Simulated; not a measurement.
Trigonal deformation path in GaIr

Theory: DFT PBE, scalar-relativistic, plane waves, PAW. Settings: plane waves to 420 eV, k-mesh 18×18×18 (Γ-centred), Gaussian smearing 0.15 eV. Spin–orbit coupling is left out, which can shift energies with elements as heavy as these. No spin polarisation. Energies are free energies at this smearing, counted from the undisturbed cell; pressure is positive in compression.

The starting cell (as given, not relaxed at this level; it stands at 12.9 GPa, and it needn't be the usual structure):

```
CELL_PARAMETERS angstrom
3.00400 0.00000 0.00000
0.00000 3.00400 0.00000
0.00000 0.00000 3.00400
ATOMIC_POSITIONS crystal
Ga 0.00000 0.00000 0.00000
Ir 0.50000 0.50000 0.50000
```

At fixed volume and fractional coordinates, lengths along (0.577, 0.577, 0.577) are scaled against those across it; ρ is that ratio over its starting value. The cell is metallic on the mesh throughout. At ρ = 2.000 the cell becomes cubic (Fm-3m), and there the slope of the energy vanishes by symmetry. At 13 GPa the given cell is far from its own equilibrium, so these figures belong to a strongly strained crystal.

| ρ | ΔE (meV/atom) | pressure (GPa) |
| --- | --- | --- |
| 0.500 | 12339.4 | 336.9 |
| 0.710 | 1574.8 | 67.5 |
| 1.000 | 0.0 | 12.9 |
| 1.410 | 382.0 | 31.6 |
| 2.000 | 855.3 | 46.7 |

Time and hardware: 5 of the runs behind this (PBE single point; inputs of 2 atoms) took 6 to 21 s of wall time each (median 17 s), on one thread (processor not recorded). Launch command: `dft run input.yaml --threads 1 --pin off --max-ram 1228MiB --backend cpu --events-out ev --progress --plain --runs-dir out`. The program was a development build.
